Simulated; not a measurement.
# TiAu: the effect of functional

Crystal: TiAu.

```
CELL_PARAMETERS angstrom
2.96643 0.00000 0.00000
-1.48322 2.56901 0.00000
0.00000 0.00000 4.52345
ATOMIC_POSITIONS crystal
Au 0.33333 0.66667 0.50000
Ti 0.00000 0.00000 0.00000
```

Measurements of this composition are mostly on another form, of space group No. 51.

The cell isn't the ideal one: volume scaled by 0.98.

Alike in all runs:

```yaml
Program: an electronic-structure code
Task: single point
Potentials_or_basis: all-electron LAPW, scalar-relativistic
Cutoff: 241 eV (chosen from the basis error)
Basis_error_allowed: 0.001 eV/atom
k_mesh: 10 × 10 × 6
Occupations: fermi-dirac, width 0.05 eV
Spin: no spin polarisation
```

Task: One run gave: pressure -0.9 GPa. Which functional did it use?
A. PBEsol
B. r2SCAN
C. LDA

Result: B.

```tsv
functional	pressure (GPa)
LDA	-9.1
PBEsol	-4.9
r2SCAN	-0.9
```

Wall times with 2 atoms in the input: LDA single point, 33 s; PBEsol single point, 37 s; r2SCAN single point, 43 s. They ran on one thread of Arm Neoverse V2. The times give a sense of scale, and aren't a controlled comparison. The hosts were shared, and the program was a development build.
